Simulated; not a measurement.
**TiO2: Sc on a Ti site**

Level of theory: PBEsol, collinear spin where a state has unpaired electrons to hold, scalar-relativistic; plane waves to 420 eV (PAW set soft_2), k-mesh 2×2×2 shifted by half a step.

The relaxed host crystal (Kohn–Sham gap 2.11 eV over the whole zone):

```yaml
crystal:
  lattice:
    - [-1.88440, 1.88440, 4.77915]
    - [1.88440, -1.88440, 4.77915]
    - [1.88440, 1.88440, -4.77915]
  atoms:
    - { symbol: Ti, position: [0.00000, 0.00000, 0.00000] }
    - { symbol: Ti, position: [0.75000, 0.25000, 0.50000] }
    - { symbol: O, position: [0.95743, 0.45743, 0.50000] }
    - { symbol: O, position: [0.20743, 0.20743, 0.00000] }
    - { symbol: O, position: [0.54257, 0.04257, 0.50000] }
    - { symbol: O, position: [0.79257, 0.79257, 0.00000] }
```

Supercell of 30 atoms, rows of the matrix [[0,1,2],[2,0,1],[-1,1,-1]] times the cell vectors; Sc on a Ti site at (0.000, 0.000, 0.000) in fractions of the cell above. Atoms are relaxed at the host's cell; charged cells sit in a uniform background.

Distances from the Sc atom (Å), by shell of the perfect crystal:

```csv
shell,perfect crystal,charge 0,charge -1
6 O,1.95 (1.93 to 1.98),2.05 (2.01 to 2.11),2.04 (2.01 to 2.10)
```

```json
{"charge": "0", "moment of the cell (μB)": "1.00", "moment on Sc (μB)": "0.00", "gap of the cell on the mesh (eV)": "0.00", "carriers": "in a band of the host or near its edge"}
{"charge": "-1", "moment of the cell (μB)": "0.00", "moment on Sc (μB)": "0.00", "gap of the cell on the mesh (eV)": "2.44", "carriers": "none in the bands"}
```

On this mesh the host's own supercell has a gap of 2.33 eV.

Problem. What do these numbers say about the valence and the carriers?

Solution. At charge 0 a carrier lies in a band of the host or at its edge (levels aligned by the semicore states), so it isn't shown to be bound to the defect (semilocal functionals spread carriers too far and can miss a bound one), and no level is taken from that state.

Problem. Where are the charge-transition levels, and which charge is stable?

Solution. No transition between neighbouring charges can be given. Lowest charge for a Fermi level at mid gap: -1, at the conduction band bottom: -1 (among the charges 0, -1). With the Fermi level at the valence band top the state -1 costs 1.56 eV, and 0.50 eV with the Fermi level at mid gap, which lies 1.06 eV above the valence band top; atoms are taken from and to the elements' standard states.

No formation energy is given for the neutral state, since the neutral cell holds a carrier in a band.

Relaxed cell at charge -1:

```
TiO2 Sc_Ti charge -1
1.0
     5.6532    1.8844   -4.7792
    -1.8844    5.6532    4.7792
     1.8844   -5.6532    4.7792
Sc Ti O
1 9 20
Direct
  0.4000 0.8000 0.6000
  0.6010 0.2034 0.4013
  0.0021 0.9987 0.9997
  0.7979 0.5976 0.1966
  0.1990 0.4003 0.8024
  0.1005 0.4497 0.1507
  0.3010 0.8507 0.9503
  0.6995 0.6503 0.5493
  0.4990 0.2493 0.7497
  0.9000 0.0500 0.3500
  0.0873 0.6452 0.3449
  0.3019 0.0597 0.1606
  0.7127 0.8576 0.7579
  0.4981 0.4587 0.9578
  0.9000 0.2582 0.5582
  0.9939 0.2029 0.2034
  0.1959 0.6060 0.0109
  0.6041 0.4150 0.6100
  0.4000 0.0194 0.8194
  0.8061 0.8094 0.4090
  0.0991 0.2394 0.9413
  0.2998 0.6421 0.7548
  0.7009 0.4422 0.3403
  0.5002 0.0551 0.5424
  0.9000 0.8418 0.1418
  0.4000 0.5806 0.3806
  0.6004 0.9910 0.1971
  0.0050 0.7900 0.7940
  0.7950 0.3891 0.9850
  0.1996 0.1966 0.5906
```

Caveats: semilocal functionals make gaps too small, which shifts levels too; small supercell, so energies and levels can be off by tenths of an eV; the atoms kept the symmetry of the start, so a distorted state could lie lower.

Scandium acts here as a trivalent acceptor on a tetravalent site. Its three valence electrons go into bonding with oxygen, leaving the 3d shell empty, and the missing fourth electron appears as a hole in the neutral cell. That hole probably has O 2p character, since the cell moment of 1.00 μB has no counterpart on Sc. Adding an electron fills the hole and leaves a closed-shell cell with a clear gap. The Sc–O shell is expanded almost equally in both charge states, which fits the larger radius of Sc³⁺ compared with Ti⁴⁺ and an oxidation state that doesn't change.

The negative charge makes the acceptor cheaper as the Fermi level rises, so it would tend to compensate donors in n-type material. The band-like hole is no evidence for p-type conduction, as holes in anatase are known to self-trap on oxygen. Nor does the formation energy give a solubility, which would require chemical potentials limited by competing oxides such as Sc₂O₃.

Cost: 6 of the runs behind this needed 1.9 to 59 s of wall time each (median 15 s), on 8 threads of Arm Neoverse V1. Among them: PBEsol single point (30 atoms), 1.9 s; PBEsol cell relaxation (6 atoms), 12 s; PBEsol relaxation (2 runs, 30 atoms), 18 to 57 s each; PBEsol phonon run, 59 s. Launch command: `dft run input.yaml --threads 8 --pin off --max-ram 16384MiB --backend cpu --events-out ev --progress --plain --runs-dir out`. The times give a sense of scale, and aren't a controlled comparison. The machines were shared, so the times are rough. The program was a development build.
